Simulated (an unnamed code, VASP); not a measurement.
## LuH2: VASP beside the unnamed code

INCAR

```
SYSTEM = LuH2
PREC = Accurate
ENCUT = 520
EDIFF = 1E-6
ISMEAR = -1
SIGMA = 0.05
LREAL = .FALSE.
LASPH = .TRUE.
NELM = 80
ALGO = Normal
ISIF = 2
LWAVE = .FALSE.
LCHARG = .FALSE.
GGA = PS
NBANDS = 20
```

Contents of KPOINTS:

```
regular mesh
0
G
  9 9 9
  0 0 0
```

POSCAR

```
LuH2
1.0
    0.0000000000      2.5658556676      2.5658556676
    2.5658556676      0.0000000000      2.5658556676
    2.5658556676      2.5658556676      0.0000000000
Lu H
1 2
Direct
    0.0000000000      0.0000000000      0.0000000000
    0.7500000000      0.7500000000      0.7500000000
    0.2500000000      0.2500000000      0.2500000000
```

File input.yaml:

```yaml
crystal:
  lattice:
    - [0.0, 2.5658556676, 2.5658556676]
    - [2.5658556676, 0.0, 2.5658556676]
    - [2.5658556676, 2.5658556676, 0.0]
  atoms:
    - { symbol: Lu, position: [0.0, 0.0, 0.0] }
    - { symbol: H, position: [0.75, 0.75, 0.75] }
    - { symbol: H, position: [0.25, 0.25, 0.25] }
kpoints:
  mp_grid: { grid: [9, 9, 9] }
scf:
  occupations: { method: fermi_dirac, width: 0.05 }
hamiltonian:
  xc: pbesol
  pseudopotentials: { kind: all_electron, lapw: { basis_error: 0.001 } }
output:
  forces: true
  stress: true
  eigenvalues: true
```

Change from the starting cell: volume scaled by 1.06.

Alike in both runs: task single point; functional PBEsol; k mesh 9 × 9 × 9; occupations fermi-dirac, width 0.05 eV; no spin polarisation.

```csv
,VASP,unnamed code
version,VASP 6.6.1,unnamed code
potentials or method,"VASP PAW PBE potentials, release 64 (Lu, H)","all-electron LAPW, scalar-relativistic"
plane-wave cutoff (eV),520,see its input
```

The unnamed code gave:

- gap on the k mesh at the Fermi level (eV): none
- pressure (GPa): -8.3

Task: Estimate VASP's values.

Result: gap on the k mesh at the Fermi level (eV): none; pressure (GPa): -8.2.

A gap of «none» marks a metal or a gap that the smearing closes. The unnamed code ran all-electron here, so the differences hold the error of VASP's frozen core and of both bases.

Caveats: the PAW data sets were made with another functional, which shifts forces and pressure a little (VASP). Spin-orbit coupling is left out, which matters for the levels of Lu.

Run times:

|  | VASP | unnamed code |
| --- | --- | --- |
| wall time | not given | 3.2 s |
| run on | 1 core | 2 threads |
| processor | Intel Xeon Platinum 8488C (Sapphire Rapids) | Arm Neoverse V2 |
| launch command | `mpirun -np 1 vasp_std > vasp.out` | `dft run input.yaml --threads 2 --pin off --max-ram 8192MiB --backend cpu --events-out ev --progress --plain --runs-dir out` |

Each run was timed once on a shared host, so it is rough. A run may also have computed things that aren't shown. The unnamed code was a development build.
